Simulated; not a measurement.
# Cu3Pt under changes of volume

One of the cells (12.766 Å³/atom); the others are scaled copies at fixed shape and fractional positions:

```xyz
4
Lattice="3.7100 0.0000 0.0000 0.0000 3.7100 0.0000 0.0000 0.0000 3.7100" Properties=species:S:1:pos:R:3 pbc="T T T"
Pt    0.0000    0.0000    0.0000
Cu    1.8550    1.8550    0.0000
Cu    1.8550    0.0000    1.8550
Cu    0.0000    1.8550    1.8550
```

```yaml
Program: an electronic-structure code
Functional: r2SCAN
Potentials_or_basis: all-electron LAPW, scalar-relativistic
Cutoff: 271 eV (chosen from the basis error)
Basis_error_allowed: 0.002 eV/atom
k_mesh: 7 × 7 × 7
Occupations: fermi-dirac, width 0.05 eV
Spin: no spin polarisation
```

```tsv
volume (Å³/atom)	energy over the lowest point (meV/atom)	pressure (GPa)
12.000	13.60	8.8
12.256	3.31	4.2
12.511	0.00	0.1
12.766	?	?
13.022	11.12	-6.8
13.277	24.19	-9.6
13.532	41.47	-12.0
```

Question: What does the run at 12.766 Å³/atom give?

Answer: Energy over the lowest point 2.84 meV/atom; pressure -3.6 GPa.

Worked out: A Birch-Murnaghan fit of order 3 (a polynomial in V^(-2/3)) to the other rows has its minimum at 12.52 Å³/atom with B0 = V·E''(V) = 188 GPa and B' = 5.1. It gives 2.83 meV/atom at 12.766 Å³/atom, against the run's 2.84, and -dE/dV = -3.6 GPa, against -3.6.

Energies are extrapolated to zero smearing.

Time and hardware: 7 timed runs behind this (r2SCAN single point; inputs of 4 atoms) took 22 to 24 s of wall time each (median 24 s), on 2 threads of Intel Xeon Platinum 8375C (Ice Lake). Launch command: `dft run input.yaml --threads 2 --pin off --max-ram 6144MiB --backend cpu --events-out ev --progress --plain --runs-dir out`. The hosts were shared, so the times are rough. The program was a development build.
